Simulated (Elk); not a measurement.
ZnS in Elk: the effect of functional

Crystal: ZnS.

```
Zn S
1.0
     0.00000    2.70200    2.70200
     2.70200    0.00000    2.70200
     2.70200    2.70200    0.00000
Zn S
1 1
Direct
  0.75000 0.75000 0.75000
  0.00000 0.00000 0.00000
```

Alike in all runs:

| Quantity | Value |
| --- | --- |
| Program | Elk 11.2.3 (patched build) |
| Task | band structure |
| Potentials or basis | APW+lo |
| rgkmax | 8 |
| k mesh | 9 × 9 × 9 |
| Occupations | fermi-dirac, width 0.05 eV |
| Spin | no spin polarisation |

| functional | gap on the mesh (eV) |
| --- | --- |
| PBEsol | 1.97 |
| LDA | ? |
| TB-mBJ | 3.75 |

Problem. What does the run with functional LDA give?

Solution. gap on the mesh 1.86 eV.

Caveats: some core charge leaks from the spheres; this is a model potential without an energy functional, so only levels have meaning (some runs).

Cost: 3 timed runs behind this (inputs of 2 atoms) took 36 s to 3 min of wall time each, on 4 threads of Intel Xeon at 2.5 GHz (Skylake/Cascade Lake). The hosts were shared with other jobs.
